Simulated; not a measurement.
Input and command of a calculation (plane waves; scalar-relativistic PAW potentials unless the input names others):

```yaml
crystal:
  lattice:
    - [0.0, -2.72525, -2.72525]
    - [0.0, 2.72525, -2.72525]
    - [5.4505, 0.0, 0.0]
  atoms:
    - { symbol: Ga, position: [0.5110081644, 0.4889918356, 0.5], spin: 2.0 }
    - { symbol: Ga, position: [-0.0110081644, 0.0110081644, 0.0] }
    - { symbol: P, position: [0.0080982611, 0.5080982611, 0.25] }
    - { symbol: P, position: [0.4919017389, -0.0080982611, 0.75] }
basis:
  ecutwfc: 420
kpoints:
  mp_grid: { grid: [8, 8, 6] }
hamiltonian:
  xc: lda
scf:
  occupations: { method: gaussian, width: 0.05 }
  max_iter: 75
output:
  forces: true
  eigenvalues: true
  stress: true
```

```bash
dft run input.yaml --threads 2 --pin off --max-ram 5120MiB --backend cpu --events-out ev --progress --plain --runs-dir out
```

**Question.** What is wrong with this input?

**Answer.** The program refuses it, because of a moment without spin polarisation (crystal.atoms[0].spin: not typed → 2.0). Without that key it is accepted.

Abridged log:
```
Error: inconsistent input (magnetization.spin_polarized): false but per-atom `spin:`, `per_species`, `initial_magnetization`, `magnetic_field`, or `spin_locking` is set
```